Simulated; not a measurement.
# Two runs on LiHPd

Structure from Materials Project entry mp-1018133 (possibly hypothetical), not relaxed further. The listed cell was then made from it by scaling, straining or moving an atom.

First run: DFT, LDA, PAW with the program's default frozen-core files, scalar-relativistic.

Command: `dft run input.yaml --threads 1 --pin off --max-ram 4096MiB --backend cpu --events-out ev --progress --plain --runs-dir out` The run took 19 s on 1 thread of Intel(R) Xeon(R) Processor @ 2.50GHz (Skylake/Cascade Lake) (shared host), peak memory 0.44 GiB.

```yaml
crystal:
  lattice:
    - [2.7794667, 0.0, 0.0]
    - [0.0, 2.7794667, 0.0]
    - [0.0, 0.0, 3.90431543]
  atoms:
    - { symbol: Li, position: [0.5, 0.5, 0.5] }
    - { symbol: H, position: [0.5, 0.5, 0.0204901477] }
    - { symbol: Pd, position: [0.0, 0.0, 0.0] }
kpoints:
  mp_grid: { grid: [15, 15, 11] }
scf:
  occupations: { method: fermi_dirac, width: 0.03 }
hamiltonian:
  xc: lda
  pseudopotentials: { kind: paw }
output:
  forces: true
  stress: true
  eigenvalues: true
  efg: { contact_densities: true }
```

Result: converged; pressure -5.14 GPa; largest force 0.290 eV/Å; no gap on the k mesh; 6 SCF iterations.

Spin polarisation is left out, and whether a magnetic state lies lower isn't shown here.

The input is then changed:

```diff
@@ -12,4 +12,5 @@
 scf:
   occupations: { method: fermi_dirac, width: 0.03 }
+  algorithm: density_mixing
 hamiltonian:
   xc: lda
@@ -20,3 +21,5 @@
   eigenvalues: true
   efg: { contact_densities: true }
+basis:
+  ecutwfc: "51.4 Ry"
```

(1) What does the second run give?

## Answers

(1) It converged; energy at zero smearing -1.3 meV/atom from the first run; pressure -5.16 GPa; largest force 0.290 eV/Å; no gap on the k mesh; 6 SCF iterations.
